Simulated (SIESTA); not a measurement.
The system is BaH2.

```
Ba H
1.0
     4.46203    0.00000    0.00000
    -2.23101    3.86423    0.00000
     0.00000    0.00000    6.05529
Ba H
2 4
Cartesian
  0.0000 2.5762 1.5138
  2.2310 1.2881 4.5415
  0.0000 0.0000 0.0000
  0.0000 0.0000 3.0276
  2.2310 1.2881 1.5138
  0.0000 2.5762 4.5415
```

The cell comes from a database or a generator and needn't be the stable form of this composition.

* Program: SIESTA 5.4.2
* Task: single point
* Functional: PBE
* Potentials or basis: PseudoDojo 0.4 standard (PBE files)
* Basis: DZP (energy shift 0.003 Ry; two zetas on semicore shells; d shell added on Ba)
* Grid cutoff: 500 Ry
* Energy shift: 0.003 Ry
* k mesh: 7 × 7 × 5
* Occupations: fermi-dirac, width 0.05 eV
* Spin: no spin polarisation

On this cell: pressure 0.4 GPa; largest force under 0.003 eV/Å; band gap on the k mesh 1.80 eV, indirect (least direct gap 2.63 eV).

The same run follows on a disturbed copy (atoms moved at random, drawn with an rms of 0.05 Å):

```
Ba H
1.0
     4.46203    0.00000    0.00000
    -2.23101    3.86423    0.00000
     0.00000    0.00000    6.05529
Ba H
2 4
Cartesian
  -0.0140 2.5820 1.5349
  2.2336 1.2965 4.5749
  -0.0080 -0.0230 -0.0077
  -0.0172 -0.0187 3.0274
  2.2337 1.2915 1.5637
  0.0013 2.5076 4.5329
```

Question: What does the disturbed cell give?

Answer: The energy moves by +1.8 meV/atom; pressure 0.5 GPa; largest force 0.212 eV/Å; band gap on the k mesh 1.79 eV, indirect (least direct gap 2.63 eV).

Forces in eV/Å, atoms in the order of the input:
```
Ba   0.054 -0.026  0.043
Ba  -0.022 -0.170 -0.103
H    0.008  0.003  0.044
H    0.016 -0.002  0.027
H   -0.047 -0.015 -0.028
H   -0.009  0.211  0.016
```

Stress tensor (GPa, compression positive):
```
0.66 0.13 0.00
0.13 0.20 0.00
0.00 0.00 0.52
```

Caveats: this set's barium file shifts pressures by up to 1 GPa against other sets; spin-orbit coupling is left out, which moves the levels of the heavy elements; an odd mesh through Γ misses points on the zone boundary, where band edges often lie; the basis of atomic orbitals isn't converged, which shifts pressures, moduli and gaps.

Cost: two timed runs behind this (PBE single point; inputs of 6 atoms) needed 39 s of wall time each, on one thread of Arm Neoverse V1. Launch command of the longer: `siesta < BaH2.fdf > BaH2.out 2>&1`. The hosts were shared, so the times are rough.
